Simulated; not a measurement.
# AlGaAs$_{2}$ as a strained film

The calculation used DFT PBEsol, scalar-relativistic, plane waves, PAW. (420 eV cutoff, 12×12×2 k-mesh, Gaussian smearing of 0.02 eV, no spin polarisation)

The relaxed crystal:

```xyz
12
Lattice="4.0085 0.0000 0.0000 -2.0043 3.4715 0.0000 0.0000 0.0000 19.6329" Properties=species:S:1:pos:R:3 pbc="T T T"
Al    0.0000    0.0000    0.0045
Al    2.0043    1.1572    6.5488
Al    0.0000    2.3143   13.0931
Ga    0.0000    2.3143    3.2695
Ga    0.0000    0.0000    9.8138
Ga    2.0043    1.1572   16.3581
As    2.0043    1.1572    4.0902
As    0.0000    2.3143    0.8162
As    0.0000    2.3143   10.6345
As    0.0000    0.0000    7.3605
As    0.0000    0.0000   17.1788
As    2.0043    1.1572   13.9048
```

The a-b plane is strained alike in both directions, as on a substrate, while c and the atoms relax within the symmetry that the strain leaves. Stress is positive in compression; energies are free energies at the smearing used, per atom.

| strain (%) | c (Å) | σ in plane (GPa) | ΔE (meV/atom) |
| --- | --- | --- | --- |
| -4.0 | 20.0499 | 7.26 | 38.89 |
| -2.0 | 19.8364 | 3.39 | 9.31 |
| +0.0 | 19.6329 | -0.02 | 0.00 |
| +2.0 | 19.4417 | -2.97 | 8.77 |
| +4.0 | 19.2647 | -5.46 | 33.37 |

Q: Get the biaxial modulus twice, from the stresses and from the energies of the innermost pair.

A: From stress: M = −Δσ/Δε = (3.39 − (-2.97)) / 0.040 = 159 GPa. Two in-plane directions each store σε/2, so the energy density is Mε²: M = (mean ΔE)/(V ε²) = 9.04 meV / (22.767 Å³ × 0.020²) × 0.16022 GPa Å³/meV = 159 GPa. The two agree.

Q: How well does Mε², with M from the stresses, predict the outermost points?

A: 36.1 meV predicted against 38.9 computed at -4.0 %; 36.1 meV predicted against 33.4 computed at +4.0 %. Compression costs more than stretching, the usual sign of bonds that stiffen as they shorten.

Q: How does c respond, and up to what thickness can a film with 1 % or 2 % misfit stay coherent on a thick substrate?

A: c answers with ε_c = −0.50 ε. In an isotropic solid that ratio is 2ν/(1 − ν), so ν = r/(2 + r) = 0.20. A film of thickness h stores Mε²h per area, 15.9 mJ/m² per nm at 1 %. The Matthews–Blakeslee balance for pure edge misfit dislocations, h = b/(8πf(1 + ν)) × (ln(h/b) + 1), with b taken as the in-plane vector a = 4.01 Å, solved by iteration, gives 4.6 nm at f = 1 % and 1.6 nm at 2 %. This is an isotropic estimate in which the moduli cancel; the real Burgers vector, glide system, anisotropy and slow kinetics can shift it by a factor of a few, mostly upward.

Timing: 10 of the runs behind this (inputs of 12 atoms) took 92 s to 5.4 min of wall time each (median 2.9 min), on one thread of Arm Neoverse V2 or Intel Xeon 6975P-C (Granite Rapids). Of these: PBEsol single point, 92 s; PBEsol cell relaxation (4 runs), 3.7 to 4 min each. Launch command: `dft run input.yaml --threads 1 --pin off --max-ram 2560MiB --backend cpu --events-out ev --progress --plain --runs-dir out`. The times give a sense of scale, and aren't a controlled comparison. The hosts were shared, and the program was a development build.
